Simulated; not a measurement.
## HgTe (Coloradoite): equation of state with PBE+D3(BJ)

The system is HgTe (Coloradoite).

```
Hg Te
1.0
     0.00000    3.21450    3.21450
     3.21450    0.00000    3.21450
     3.21450    3.21450    0.00000
Hg Te
1 1
Direct
  0.00000 0.00000 0.00000
  0.75000 0.75000 0.75000
```

```
Program             : unnamed code
Task                : equation of state
Functional          : PBE
Dispersion          : D3(BJ)
Potentials or basis : built-in PAW
Cutoff              : 420 eV
Density cutoff      : 1680 eV
k mesh              : 7 × 7 × 7
Occupations         : fermi-dirac, width 0.05 eV
Spin                : no spin polarisation
```

```
Equilibrium volume : 35.08 Å³/atom (rough: see the caveat)
Bulk modulus       : 40 GPa (rough)
```

Energy against volume, from the lowest point:
```
volume (Å³/atom)  energy (meV/atom)
          31.223              66.93
          31.887              43.91
          32.551              26.37
          33.215              13.73
          33.880               5.44
          34.544               0.99
          35.208               0.00
```

All runs of the series together: 12 s on 2 threads of Arm Neoverse V1, on a shared host.

Caveat: the minimum lies near or beyond the end of the volumes run. The run has no spin-orbit coupling, so splittings on Hg, Te are missing.
